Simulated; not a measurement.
Crystal: ThSi2.

```xyz
3
Lattice="3.9850 0.0000 0.0000 -1.9925 3.4511 0.0000 0.0000 0.0000 4.2200" Properties=species:S:1:pos:R:3 pbc="T T T"
Th    0.0000    0.0000    0.0000
Si    1.9925    1.1504    2.1100
Si    0.0000    2.3007    2.1100
```

Base run:

```yaml
Program: an electronic-structure code
Functional: LDA
Potentials_or_basis: built-in PAW
Cutoff: 420 eV
Density_cutoff: 1680 eV
k_mesh: 8 × 8 × 6
Occupations: fermi-dirac, width 0.05 eV
Spin: no spin polarisation
Hubbard_terms: Th f U = 2 eV
```

Its results: band gap on the k mesh none (metal or under the smearing width); pressure 2.9 GPa.

The run is repeated on the same cell with these changes: hubbard terms from Th f U = 2 eV to Th f U = 6 eV. What comes out?

Band gap on the k mesh none (metal or under the smearing width); pressure 6.2 GPa.

Caveats: the magnetic or orbital state may not be the lowest; spin-orbit coupling is left out, which moves the levels of the heavy elements; U without spin polarisation on a metal has little footing; the PAW data sets come from PBE, with cores solved anew for the run's functional, which leaves a small shift of forces and pressure; the U is typed as a test and isn't derived for this compound.

Not every run made on this cell is shown here.

Cost: of two timed runs behind this (LDA+U single point; inputs of 3 atoms), the shorter needed 2.5 s of wall time and the longer 2.6 s, on 2 threads of Arm Neoverse V2. Launch command: `dft run input.yaml --threads 2 --pin off --max-ram 5632MiB --backend cpu --events-out ev --progress --plain --runs-dir out`. The hosts were shared, and the program was a development build.
